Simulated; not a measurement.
**Compressing TiB**

Level of theory: DFT PBE, scalar-relativistic, plane waves, PAW. Settings: 420 eV cutoff, 14×14×14 k-mesh, Gaussian smearing of 0.10 eV, no spin polarisation.

Starting point, cell and atoms relaxed:

```
Ti B
1.0
     0.00000    2.47982    2.47982
     2.47982    0.00000    2.47982
     2.47982    2.47982    0.00000
Ti B
1 1
Cartesian
  3.7197 3.7197 3.7197
  0.0000 0.0000 0.0000
```

Cell and atoms are relaxed at each pressure within the symmetry of the start, at zero temperature, so transitions that lower the symmetry aren't seen. The k-mesh given is that at zero pressure and may differ at others. a, b and c are the lengths of the cell vectors above.

Pressures computed: -2, 2, 5, 10, 20, 40 GPa.

Q: At which pressure does the cell have a = 3.484, b = 3.484 and c = 3.484 Å?

A: About 2 GPa, where V/V0 = 0.981.

Time and hardware: 7 of the runs behind this (inputs of 2 atoms) needed 4.3 to 17 s of wall time each (median 10 s), on 1 to 2 threads of Arm Neoverse V1 (where recorded). Some hosts were shared, so the times are rough. The program was a development build.
